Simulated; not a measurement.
SnO: a faulty run and its cure

The input below was meant for crystalline SnO, with PBE, plane waves and PAW. Its settings were carried over from an input for a code that works in rydberg.

```yaml
crystal:
  lattice:
    - [2.736912, -2.737796, 0.0]
    - [2.736912, 2.737796, 0.0]
    - [0.0, 0.0, 10.22196]
  atoms:
    - { symbol: Sn, position: [0.736547, 0.263453, 0.863858] }
    - { symbol: Sn, position: [0.263453, 0.736547, 0.136142] }
    - { symbol: Sn, position: [0.763453, 0.236547, 0.363858] }
    - { symbol: Sn, position: [0.236547, 0.763453, 0.636142] }
    - { symbol: O, position: [0.261944, 0.238056, 0.25] }
    - { symbol: O, position: [0.738056, 0.761944, 0.75] }
    - { symbol: O, position: [0.238056, 0.261944, 0.75] }
    - { symbol: O, position: [0.761944, 0.738056, 0.25] }
basis:
  ecutwfc: 30
kpoints:
  mp_grid: { grid: [10, 10, 4] }
hamiltonian:
  xc: pbe
scf:
  occupations: { method: gaussian, width: 0.02 }
  max_iter: 60
output:
  forces: true
  stress: true
  eigenvalues: true
```

Command:

```bash
dft run input.yaml --threads 2 --pin off --max-ram 5120MiB --backend cpu --events-out ev --progress --plain --runs-dir out
```

From the log (HF is the Harris–Foulkes energy, dr2 the density residual in eV):

```text
Warning: basis.ecutwfc = 30 eV is below the records' recommended 420 eV, and the density's cutoff is lower with it unless basis.ecutrho_ratio is high enough to keep the records' density cutoff: compare with a run at a higher cutoff
Pseudopotential: Sn, paw, valence charge 14, recommended cutoff 420 eV (normal)
Pseudopotential: O, paw, valence charge 6, recommended cutoff 420 eV (normal)
Crystal: 8 atoms, lattice volume = 153.188 Å³
Basis set: ecut = 30 eV, 57 PW (Γ), exchange–correlation on 16×16×40 points (8 copies of the dense FFT grid, shifted against one another)
Bands: 48, of which v1, the nominal top of the filled ones, is band 40 counted from 1 (39 counted from 0)
Symmetry: 8 space group operations
Space group: Cmce (ITA 64), of the structure as read, at distance tolerance 5.4e-5 Å
k-points: 93 of 400
Initial density: superposition of atomic densities, corrected by the library's trained network
SCF iter   1: HF=-24757.392821 eV  Δρ=1.17e0  dr2=2.72e3
SCF iter   2: HF=-23274.437350 eV  Δρ=1.47e-1  dr2=5.58e1
SCF iter   3: HF=-23249.981826 eV  Δρ=4.47e-2  dr2=8.18e0
SCF iter   4: HF=-23245.809772 eV  Δρ=6.78e-3  dr2=1.82e-1
   ...
SCF iter   9: HF=-23241.334344 eV  Δρ=1.06e-4  dr2=2.71e-5
SCF iter  10: HF=-23241.334335 eV  Δρ=1.67e-5  dr2=6.69e-7
SCF iter  11: F=-23241.334335 eV  HF=-23241.334335 eV  Δρ=1.24e-6  dr2=3.50e-9
SCF 1 converged in 11 iterations: F = -23241.334335 eV  dr2 = 3.50e-9
SCF converged after 11 iterations
Free energy (F): -23241.334335 eV
E sigma→0 (E₀):  -23241.334002 eV
Entropy (-TS):   -0.000666 eV (-0.083 meV/atom)
Fermi energy:    28.907872 eV
--- Forces (eV/Å), atoms counted from 1 ---
  atom   1  Sn     0.00000000     0.08432750   129.62379161
  atom   2  Sn     0.00000000    -0.08432750  -129.62379161
  atom   3  Sn     0.00000000    -0.08432750   129.62379161
  atom   4  Sn     0.00000000     0.08432750  -129.62379161
  atom   5  O     -0.00000000    -1.37346681    -0.00000000
  atom   6  O     -0.00000000     1.37346681    -0.00000000
  atom   7  O      0.00000000     1.37346681     0.00000000
  atom   8  O      0.00000000    -1.37346681     0.00000000
--- Stress (GPa, compression-positive) ---
     -898.817448       0.000000       0.000000
        0.000000    -898.668861       0.000000
        0.000000       0.000000   -1251.473238
  P = ⅓ Tr σ = -1016.3198 GPa (-10163.198 kbar)
```

Question: The run converged, but its numbers aren't those of the intended crystal and state. Why?

Answer: The fault is a cutoff meant in rydberg typed as eV. A bare number is read in eV; 1 Ry is 13.606 eV. The cure is a cutoff in eV, here the recommended one.

The change to the input (which also takes the iteration limit of the reference run):

```diff
 basis:
-  ecutwfc: 30
+  ecutwfc: 420
 scf:
-  max_iter: 60
```

With the mended input the run converges and gives a pressure of -0.39 GPa, a largest force of 0.096 eV/Å, a gap on the mesh of 0.53 eV. The faulty run's energy lay 391 eV per atom higher.

The mended run took 72 s on 2 threads of Intel(R) Xeon(R) Processor @ 2.50GHz (Skylake/Cascade Lake), with other jobs on the host, peak memory 0.73 GiB.

This form isn't the usual stable structure of the compound.